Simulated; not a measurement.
**CaGa17N18: frames of a relaxation, Ca_Ga, charge +0, atoms relaxed at the host's cell**

Level of theory: PBEsol, collinear spin, scalar-relativistic; plane waves to 420 eV (PAW set soft_2), k-mesh 2×2×2 shifted by half a step.

Positions in Å and forces in eV/Å; free energies count from the last frame.

```
36
Lattice="-4.774 2.756 5.185 0.000 -5.513 5.185 4.774 2.756 5.185" Properties=species:S:1:pos:R:3:forces:R:3 pbc="T T T" step=1 dE=2.477eV
Ca    0.000   -1.838    7.774    0.000    0.000   -0.383
Ga   -1.591    0.919    7.774    0.022   -0.189   -0.054
Ga    3.183   -1.838    7.774   -0.175    0.076   -0.054
Ga    1.591    0.919    2.588   -0.153    0.113   -0.054
Ga    1.591    0.919    7.774   -0.022   -0.189   -0.054
Ga   -3.183   -1.838    7.774    0.175    0.076   -0.054
Ga    0.000    3.675    7.774    0.000    0.000   -0.188
Ga    0.000   -1.838    2.588    0.000    0.000   -0.041
Ga   -1.591    0.919    2.588    0.153    0.113   -0.054
Ga   -1.591   -0.919   10.366    0.376   -0.217   -0.035
Ga    1.591   -0.919    5.181    0.168    0.097    0.213
Ga    1.591   -0.919   10.366   -0.376   -0.217   -0.035
Ga    0.000    1.838    5.181    0.000    0.434   -0.035
Ga    0.000    1.838   10.366    0.000   -0.013   -0.015
Ga    0.000   -3.675    5.181    0.000   -0.195    0.213
Ga    3.183    1.838    5.181   -0.012    0.007   -0.015
Ga   -1.591   -0.919    5.181   -0.168    0.097    0.213
Ga   -3.183    1.838    5.181    0.012    0.007   -0.015
N     0.000   -1.838    9.727    0.000    0.000    5.095
N    -1.591    0.919    9.727   -0.015    0.062   -0.010
N     3.183   -1.838    9.727    0.061   -0.018   -0.010
N     1.591    0.919    4.541    0.046   -0.044   -0.010
N     1.591    0.919    9.727    0.015    0.062   -0.010
N    -3.183   -1.838    9.727   -0.061   -0.018   -0.010
N     0.000    3.675    9.727    0.000    0.000    0.040
N     0.000   -1.838    4.541    0.000    0.000   -0.058
N    -1.591    0.919    4.541   -0.046   -0.044   -0.010
N    -1.591   -0.919    7.134   -4.440    2.563   -1.671
N    -3.183    1.838    7.134   -0.052   -0.030   -0.026
N     1.591   -0.919    7.134    4.440    2.563   -1.671
N     0.000   -3.675    7.134    0.000   -5.127   -1.671
N     0.000    1.838    7.134    0.000   -0.048    0.175
N     0.000    1.838   12.319    0.000    0.060   -0.026
N    -1.591   -0.919   12.319   -0.042    0.024    0.175
N     3.183    1.838    7.134    0.052   -0.030   -0.026
N     1.591   -0.919   12.319    0.042    0.024    0.175
```

```
36
Lattice="-4.774 2.756 5.185 0.000 -5.513 5.185 4.774 2.756 5.185" Properties=species:S:1:pos:R:3:forces:R:3 pbc="T T T" step=3 dE=0.322eV
Ca    0.000   -1.838    7.682    0.000    0.000   -0.137
Ga   -1.601    0.909    7.782   -0.295    0.721    0.036
Ga    3.179   -1.824    7.782    0.772   -0.105    0.036
Ga    1.578    0.915    2.596    0.477   -0.616    0.036
Ga    1.601    0.909    7.782    0.295    0.721    0.036
Ga   -3.179   -1.824    7.782   -0.772   -0.105    0.036
Ga    0.000    3.675    7.770    0.000    0.000    0.016
Ga    0.000   -1.838    2.573    0.000    0.000    0.584
Ga   -1.578    0.915    2.596   -0.477   -0.616    0.036
Ga   -1.548   -0.944   10.382   -1.071    0.619    0.480
Ga    1.653   -0.883    5.208   -0.398   -0.230   -1.082
Ga    1.548   -0.944   10.382    1.071    0.619    0.480
Ga    0.000    1.887    5.197    0.000   -1.237    0.480
Ga    0.000    1.837   10.332    0.000    0.017    0.507
Ga    0.000   -3.746    5.208    0.000    0.459   -1.082
Ga    3.183    1.838    5.147    0.014   -0.008    0.507
Ga   -1.653   -0.883    5.208    0.398   -0.230   -1.082
Ga   -3.183    1.838    5.147   -0.014   -0.008    0.507
N     0.000   -1.838    9.891    0.000    0.000   -0.079
N    -1.578    0.910    9.711   -0.014   -0.259    0.185
N     3.169   -1.844    9.711   -0.218    0.142    0.185
N     1.590    0.935    4.526   -0.232    0.117    0.185
N     1.578    0.910    9.711    0.014   -0.259    0.185
N    -3.169   -1.844    9.711    0.218    0.142    0.185
N     0.000    3.675    9.728    0.000    0.000   -0.150
N     0.000   -1.838    4.614    0.000    0.000   -0.060
N    -1.590    0.935    4.526    0.232    0.117    0.185
N    -1.807   -0.794    7.054   -0.039    0.022    0.185
N    -3.192    1.832    7.129    0.232    0.134   -0.129
N     1.807   -0.794    7.054    0.039    0.022    0.185
N     0.000   -3.924    7.054    0.000   -0.045    0.185
N     0.000    1.807    7.182    0.000    0.270   -0.462
N     0.000    1.848   12.314    0.000   -0.268   -0.129
N    -1.618   -0.904   12.368    0.234   -0.135   -0.462
N     3.192    1.832    7.129   -0.232    0.134   -0.129
N     1.618   -0.904   12.368   -0.234   -0.135   -0.462
```

```
36
Lattice="-4.774 2.756 5.185 0.000 -5.513 5.185 4.774 2.756 5.185" Properties=species:S:1:pos:R:3:forces:R:3 pbc="T T T" step=6 dE=0.000eV
Ca    0.000   -1.838    7.695    0.000    0.000    0.005
Ga   -1.604    0.936    7.782    0.002   -0.006    0.001
Ga    3.204   -1.836    7.782   -0.007    0.001    0.001
Ga    1.600    0.900    2.597   -0.004    0.005    0.001
Ga    1.604    0.936    7.782   -0.002   -0.006    0.001
Ga   -3.204   -1.836    7.782    0.007    0.001    0.001
Ga    0.000    3.675    7.764    0.000    0.000    0.001
Ga    0.000   -1.838    2.599    0.000    0.000   -0.002
Ga   -1.600    0.900    2.597    0.004    0.005    0.001
Ga   -1.587   -0.921   10.400    0.000    0.000   -0.001
Ga    1.633   -0.895    5.149    0.005    0.003   -0.003
Ga    1.587   -0.921   10.400    0.000    0.000   -0.001
Ga    0.000    1.842    5.215    0.000    0.000   -0.001
Ga    0.000    1.839   10.370    0.000    0.002    0.001
Ga    0.000   -3.723    5.149    0.000   -0.005   -0.003
Ga    3.184    1.837    5.185    0.002   -0.001    0.001
Ga   -1.633   -0.895    5.149   -0.005    0.003   -0.003
Ga   -3.184    1.837    5.185   -0.002   -0.001    0.001
N     0.000   -1.838    9.920    0.000    0.000   -0.004
N    -1.577    0.906    9.718   -0.002    0.001    0.002
N     3.164   -1.844    9.718    0.002    0.001    0.002
N     1.588    0.938    4.532    0.000   -0.002    0.002
N     1.577    0.906    9.718    0.002    0.001    0.002
N    -3.164   -1.844    9.718   -0.002    0.001    0.002
N     0.000    3.675    9.730    0.000    0.000   -0.002
N     0.000   -1.838    4.583    0.000    0.000   -0.005
N    -1.588    0.938    4.532    0.000   -0.002    0.002
N    -1.819   -0.787    7.036   -0.002    0.001    0.001
N    -3.187    1.835    7.139    0.000    0.000   -0.001
N     1.819   -0.787    7.036    0.002    0.001    0.001
N     0.000   -3.938    7.036    0.000   -0.002    0.001
N     0.000    1.822    7.167    0.000    0.002   -0.001
N     0.000    1.843   12.325    0.000    0.000   -0.001
N    -1.605   -0.911   12.352    0.001   -0.001   -0.001
N     3.187    1.835    7.139    0.000    0.000   -0.001
N     1.605   -0.911   12.352   -0.001   -0.001   -0.001
```

Caveats: a carrier lies in a band of the host or at its edge, so the energy may hold band filling.

Timing: 5 timed runs behind this took 1.8 to 90 s of wall time each (median 4.3 s), on 8 threads of Arm Neoverse V1. Of these: PBEsol single point (36 atoms), 4 s; PBEsol cell relaxation (4 atoms), 4.3 s; PBEsol phonon run, 19 s; PBEsol relaxation (36 atoms), 90 s. Launch command: `dft run input.yaml --threads 8 --pin off --max-ram 16384MiB --backend cpu --events-out ev --progress --plain --runs-dir out`. This isn't a like-for-like benchmark. The machines were shared, and the program was a development build.
